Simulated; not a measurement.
A run of the program:

input.yaml

```yaml
crystal:
  lattice:
    - [3.2671707815, 0.0, 0.0]
    - [-1.6335853908, 2.8294528953, 0.0]
    - [0.0, 0.0, 3.21706211]
  atoms:
    - { symbol: Ti, position: [0.6666666667, 0.3333333333, 0.0] }
    - { symbol: S, position: [0.0, 0.0, 0.5] }
kpoints:
  mp_grid: { grid: [9, 9, 8] }
scf:
  occupations: { method: fermi_dirac, width: 0.05 }
hamiltonian:
  xc: pbe
  pseudopotentials: { kind: all_electron, lapw: { basis_error: 0.001 } }
output:
  forces: true
  stress: true
  eigenvalues: true
  populations: true
```

Potentials or basis: all-electron LAPW, scalar-relativistic.

Command:

```bash
$ dft run input.yaml --threads 1 --pin off --max-ram 2560MiB --backend cpu --events-out ev --progress --plain --runs-dir out
```

Hardware: 1 thread of Intel(R) Xeon(R) Platinum 8375C CPU @ 2.90GHz (Ice Lake), on a shared host.

Question: Estimate the wall time of this run.

Answer: Wall time 11 s on 1 thread of Intel(R) Xeon(R) Platinum 8375C CPU @ 2.90GHz (Ice Lake), on a shared host, peak memory 0.3 GiB. Counts: scf iterations 7, plane waves 255, k points 60, bands 17.
